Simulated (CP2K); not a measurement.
CeO2:

```
Ce O
1.0
     3.82354    0.00000    0.00000
     1.91177    3.31128    0.00000
     1.91177    1.10376    3.12191
Ce O
1 2
Direct
  0.00000 0.00000 0.00000
  0.75000 0.75000 0.75000
  0.25000 0.25000 0.25000
```

Program: CP2K 2026.2. Alike in all runs: task band structure; spin collinear, ferromagnetic start; cell as given; k mesh 9 × 9 × 9.

Question: Order these runs on this cell by their pressure, lowest first.
A. level PBEsol; potentials or basis GTH_POTENTIALS Ce GTH-PBE-q12; POTENTIAL_UZH O GTH-PBE-q6; DZVP-MOLOPT-SR-GTH, DZVP-MOLOPT-PBE-GTH basis; smearing fermi-dirac 0.0259 eV; NGRIDS 4; points a segment of the path (NPOINTS) 10; bands added on the path 2
B. level PBE; potentials or basis GTH_POTENTIALS Ce GTH-PBE-q12; POTENTIAL_UZH O GTH-PBE-q6; DZVP-MOLOPT-SR-GTH, DZVP-MOLOPT-PBE-GTH basis; smearing fermi-dirac 0.01 eV; NGRIDS 5; points a segment of the path (NPOINTS) 8; bands added on the path 4
C. level LDA; potentials or basis GTH_POTENTIALS Ce GTH-PADE-q12, O GTH-PADE-q6; DZVP-MOLOPT-SR-GTH, DZVP-MOLOPT-PBE-GTH basis; smearing fermi-dirac 0.05 eV; NGRIDS 5; points a segment of the path (NPOINTS) 10; bands added on the path 4

Answer: C (-3.9 GPa), A (1.4 GPa), B (7.5 GPa).

Caveats: the magnetic or orbital state may not be the lowest; the basis of atomic orbitals isn't converged, which shifts pressures, moduli and gaps; the potentials were made for another functional, which shifts forces and pressure (some runs).

Wall-clock times with 3 atoms in the input: LDA band structure, 5.6 min; PBEsol band structure, 13 min; PBE band structure, 39 min. They ran on 4 threads of Arm Neoverse N1. Launch command: `OMP_NUM_THREADS=4 cp2k.psmp -i ceo2_bands.inp -o ceo2_bands.out`. The times give a sense of scale, and aren't a controlled comparison. The hosts were shared with other jobs, which can slow a run.
